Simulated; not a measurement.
# Polymorphs of Ti2Se

Method: DFT PBE, scalar-relativistic, plane waves, PAW. Settings: cutoff 420 eV, Γ-centred meshes no coarser than 0.19 Å⁻¹ for metals and 0.3 Å⁻¹ for insulators (2π included), Gaussian smearing.

These are static lattice energies at zero pressure. Only the structures computed here compete, so a lower one can exist. For metals, differences of a few meV/atom aren't resolved. No run is spin-polarised.

| # | started from | space group | atoms | V (Å³/atom) | ΔE (meV/atom) | gap on mesh (eV) |
| --- | --- | --- | --- | --- | --- | --- |
| 1 | database cell | Pnnm (No. 58) | 36 | 16.4 | 0 | 0.00 |
| 2 | MoSi2 (C11b) type | I4/mmm (No. 139) | 3 | 16.2 | 271 | 0.00 |
| 3 | marcasite type | Pnnm (No. 58) | 6 | 18.8 | 375 | 0.00 |
| 4 | sites of a reported Hg2Rh cell | P4/mmm (No. 123) | 3 | 18.4 | 507 | 0.00 |

The lowest structure: Space group Pnnm (No. 58), orthorhombic, a = 11.759 Å, b = 14.560 Å, c = 3.446 Å. Ti on Wyckoff site g (4 atoms of the primitive cell) has 4 Se at 2.60–2.66 Å and 4 Ti at 2.89–2.97 Å; Ti on Wyckoff site g (4 atoms of the primitive cell) has 3 Se at 2.58–2.64 Å, 1 Se at 2.79 Å and 4 Ti at 2.81–2.92 Å; around Ti on Wyckoff site g (4 atoms of the primitive cell) lie 3 Se at 2.55–2.61 Å and 7 Ti at 2.81–3.01 Å (next Ti at 3.26 Å); Ti on Wyckoff site g (4 atoms of the primitive cell) has 3 Se at 2.62–2.74 Å, 6 Ti at 2.89–2.97 Å, 3 Ti at 3.14–3.23 Å and 2 Ti at 3.45 Å; around Ti on Wyckoff site g (4 atoms of the primitive cell) lie 5 Se at 2.57–2.58 Å and 2 Ti at 2.90 Å (next Ti at 3.16 Å). Its energy against the elements is -0.83 eV/atom. Formation energies are uncorrected and refer to the lowest elemental structures computed at the same level.

```
Ti Se
1.0
    11.75873    0.00000    0.00000
     0.00000   14.55987    0.00000
     0.00000    0.00000    3.44606
Ti Se
24 12
Direct
  0.35528 0.52042 0.50000
  0.88595 0.42609 0.00000
  0.91410 0.57650 0.50000
  0.97092 0.10857 0.50000
  0.61405 0.92609 0.50000
  0.64472 0.47958 0.50000
  0.47092 0.39143 0.00000
  0.38595 0.07391 0.50000
  0.18750 0.79472 0.00000
  0.09114 0.26039 0.00000
  0.81250 0.20528 0.00000
  0.08590 0.42350 0.50000
  0.85528 0.97958 0.00000
  0.52908 0.60857 0.00000
  0.02908 0.89143 0.50000
  0.41410 0.92350 0.00000
  0.59114 0.23961 0.50000
  0.58590 0.07650 0.00000
  0.11405 0.57391 0.00000
  0.14472 0.02042 0.00000
  0.31250 0.29472 0.50000
  0.40886 0.76039 0.50000
  0.90886 0.73961 0.00000
  0.68750 0.70528 0.50000
  0.31233 0.65002 0.00000
  0.18767 0.15002 0.50000
  0.56758 0.79426 0.00000
  0.93242 0.29426 0.50000
  0.74506 0.08623 0.50000
  0.68767 0.34998 0.00000
  0.43242 0.20574 0.00000
  0.24506 0.41377 0.00000
  0.06758 0.70574 0.50000
  0.81233 0.84998 0.50000
  0.75494 0.58623 0.00000
  0.25494 0.91377 0.50000
```

The second: Space group I4/mmm (No. 139), tetragonal, a = 3.363 Å, c = 8.595 Å. Around Ti lie 5 Se at 2.76–2.90 Å, 5 Ti at 2.80–2.81 Å and 4 Ti at 3.36 Å; Se is coordinated by 10 Ti at 2.76–2.90 Å and 4 Se at 3.36 Å.

Time and hardware: 9 of the runs behind this (inputs of 2 to 36 atoms) took 5.6 s to 23 min of wall time each (median 72 s), on 1 to 8 threads of Arm Neoverse V1 or Arm Neoverse V2 (where recorded). Launch command of the longest: `dft run input.yaml --threads 8 --pin off --max-ram 20480MiB --backend cpu --events-out ev --progress --plain --runs-dir out`. Some hosts were shared with other jobs. The program was a development build.
